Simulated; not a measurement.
A (001) slab of YOF (R-3m (No. 166)), 12 planes, outer planes F (top) and F (bottom), with 12 atoms (Y4O4F4) in a surface cell of A = 12.634 Å², as cut from the bulk:

```xyz
12
Lattice="3.8195 0.0000 0.0000 -1.9098 3.3078 0.0000 0.0000 0.0000 26.3351" Properties=species:S:1:pos:R:3 pbc="T T T"
F     0.0000    0.0000    7.5000
Y     0.0000    2.2052    8.5655
O     1.9098    1.1026    9.1256
O     0.0000    2.2052   10.8399
Y     1.9098    1.1026   11.3999
F     0.0000    0.0000   12.4655
F     1.9098    1.1026   13.8696
Y     0.0000    0.0000   14.9352
O     0.0000    2.2052   15.4952
O     0.0000    0.0000   17.2095
Y     0.0000    2.2052   17.7696
F     1.9098    1.1026   18.8351
```

All numbers below come from an electronic-structure code, DFT PBE, scalar-relativistic, plane waves, PAW. Cutoff 420 eV; k points 9×9×1 on the computed 12-atom cell (Γ-centred); Gaussian smearing, width 0.05 eV; no spin polarisation.

Against the same 12 atoms in the bulk, the slab as cut lies 0.551 eV higher and the relaxed slab 0.545 eV higher.

(1) Work out the surface energy before and after relaxation.

(2) What is the ideal work of this cut, per area?

Answers

(1) The slab has two faces, so γ = (E_slab − N·E_bulk)/(2A), the mean of both. As cut: 0.551/(2 × 12.634) = 0.0218 eV/Å², and 1 eV/Å² = 16.02 J/m², so γ = 0.35 J/m². Relaxed: 0.545/(2 × 12.634) = 0.0216 eV/Å² = 0.35 J/m². Relaxation recovers 1.1 % of the cost of cutting.

(2) Griffith's ideal work is 2γ: 0.70 J/m² if the new faces stay rigid, 0.69 J/m² if they relax. Other cuts parallel to this plane can cost less. One thickness was run, 12 planes, so γ can still shift with it.

Wall-clock times, where recorded: PBE cell relaxation (6 atoms), 19 s on one thread of Arm Neoverse V1; PBE single point (12 atoms), 24 s on one thread of Intel Xeon Platinum 8375C (Ice Lake); PBE relaxation (12 atoms), 80 s on one thread of Intel Xeon Platinum 8375C (Ice Lake). The times give a sense of scale, and aren't a controlled comparison. The hosts were shared, so the times are rough. The program was a development build.
